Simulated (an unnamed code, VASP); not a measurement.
**Two plane-wave programs on SiRu**

The input INCAR:

```
ALGO     = Normal         # electronic algorithm
EDIFF    = 1E-6           # SCF threshold, eV
ENCUT    = 520            # plane-wave cutoff, eV
GGA      = PE             # functional
ISIF     = 2              # what is computed and relaxed
ISMEAR   = 0              # smearing method
LASPH    = True           # aspherical terms in the spheres
LCHARG   = True           # write CHGCAR
LELF     = True           # ELF
LREAL    = False          # projectors in reciprocal space
LVHAR    = True         
LWAVE    = False          # write WAVECAR
NBANDS   = 16             # bands
NELM     = 100            # most SCF steps
PREC     = Accurate       # precision mode
SIGMA    = 0.1            # smearing width, eV
```

KPOINTS

```
k-points
0
Gamma
  6 6 6
```

File POSCAR:

```
SiRu
1.0
    2.9161240700      0.0000000000      0.0000000000
    0.0000000000      2.9161240700      0.0000000000
    0.0000000000      0.0000000000      2.9161240700
Si Ru
1 1
Direct
    0.5000000000      0.5000000000      0.5000000000
    0.0000000000      0.0000000000      0.0000000000
```

Input for the unnamed code:

```yaml
crystal:
  lattice:
    - [2.91612407, 0.0, 0.0]
    - [0.0, 2.91612407, 0.0]
    - [0.0, 0.0, 2.91612407]
  atoms:
    - { symbol: Si, position: [0.5, 0.5, 0.5] }
    - { symbol: Ru, position: [0.0, 0.0, 0.0] }
basis:
  ecutwfc: 420
kpoints:
  mp_grid: { grid: [6, 6, 6] }
hamiltonian:
  xc: pbe
scf:
  occupations: { method: gaussian, width: 0.1 }
output:
  forces: true
  stress: true
  eigenvalues: true
```

The cell comes from a database or a generator and needn't be the stable form of this composition.

Alike in both runs: task single point; functional PBE; k mesh 6 × 6 × 6; occupations gaussian, width 0.1 eV; no spin polarisation.

```csv
,VASP,unnamed code
version,VASP 6.6.1,unnamed code
potentials or method,"VASP PAW PBE potentials, release 64 (Si, Ru_pv)","scalar-relativistic, plane waves, PAW"
plane-wave cutoff (eV),520,420
valence electrons in the cell,18,20
```

|  | VASP | unnamed code | unnamed code less VASP |
| --- | --- | --- | --- |
| gap on the k mesh at the Fermi level (eV) | none | none | - |
| pressure (GPa) | 6.0 | 6.0 | -0.01 |

A gap of «none» marks a metal or a gap that the smearing closes. The two sets of potentials don't hold the same shells in valence.

Run times:

|  | unnamed code | VASP |
| --- | --- | --- |
| wall time | 0.99 s | not given |
| run on | 2 threads | 1 core |
| processor | Arm Neoverse V1 | Intel Xeon Platinum 8488C (Sapphire Rapids) |
| launch command | `dft run input.yaml --threads 2 --pin off --max-ram 5120MiB --backend cpu --events-out ev --progress --plain --runs-dir out` | `mpirun -np 1 vasp_std > vasp.out` |

Each run was timed once on a host shared with other jobs, which can slow it. A run may also have computed things that aren't shown. The unnamed code was a development build.
